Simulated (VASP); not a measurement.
Write the native input for VASP 6.6.1 that does the following.

```
Task                   : relaxation of cell and atoms
Functional             : PBE
Potentials or basis    : VASP PAW PBE potentials, release 64 (Gd, N)
Cutoff                 : 600 eV
k mesh                 : 14 × 14 × 14
Occupations            : methfessel-paxton, width 0.1 eV
Spin                   : collinear spin, ferromagnetic start
Starting moments       : [7.0, 0.0] μB
Further INCAR settings : ALGO = Normal; EDIFF = 1e-07; AMIX = 0.2; BMIX = 0.0001; IBRION = 2; EDIFFG = -0.005; NSW = 90; ISIF = 3
```

The structure of GdN lies in POSCAR:

```
GdN                                     
1.0
   -0.0000000000      2.4911444465      2.4911444465
    2.4911444465     -0.0000000000      2.4911444465
    2.4911444465      2.4911444465     -0.0000000000
  Gd              N             
     1     1
Direct
     0.0000000000000000    0.0000000000000000    0.0000000000000000
     0.5000000000000000    0.5000000000000000    0.5000000000000000
```

One way to write it, as run:

INCAR

```
ALGO = Normal
AMIX = 0.2
AMIX_MAG = 0.8
BMIX = 1E-4
BMIX_MAG = 1E-4
EDIFF = 1E-7
EDIFFG = -0.005
ENCUT = 600
GGA = PE
IBRION = 2
ISIF = 3
ISMEAR = 1
ISPIN = 2
KPAR = 4
LASPH = T
LCHARG = F
LMAXMIX = 6
LORBIT = 11
LREAL = F
LWAVE = F
MAGMOM = 7 0
NELM = 150
NSW = 90
PREC = Accurate
SIGMA = 0.1
```

KPOINTS

```
k-points
0
Gamma
  14 14 14
```

Potentials or basis: VASP PAW PBE potentials, release 64 (Gd, N).

Command:

```console
$ cat potpaw_PBE.64/Gd/POTCAR potpaw_PBE.64/N/POTCAR > POTCAR
$ mpirun -np 4 vasp_std > vasp.out
```

It gave:

* Relaxed volume: 15.47 Å³/atom
* Relaxed cell: a = 3.524 Å, b = 3.524 Å, c = 3.524 Å, α = 60.00°, β = 60.00°, γ = 60.00°
* Space group after relaxing (to 0.05 Å): Fm-3m (No. 225)
* Energy gained by relaxing: 0.0 meV/atom
* Ionic steps: 3
* Pressure after relaxing: 0.0 GPa
* Band gap on the k mesh: none (metal or under the smearing width)
* Net moment: 7.00 μB per cell
* Site moments: Gd +6.80; N -0.09 μB
* Valence electrons inside the program's atomic spheres: Gd 15.23; N 3.62

Caveat: spin-orbit coupling is left out, which moves the levels of the heavy elements; a cell with one magnetic atom can't hold antiferromagnetic order, which such compounds often take; without U or exact exchange the f levels are misplaced, which can shift volumes.

It took 72 s on 4 MPI ranks on Intel(R) Xeon(R) 6975P-C (Granite Rapids), with other jobs on the host, peak memory 0.28 GiB a rank.
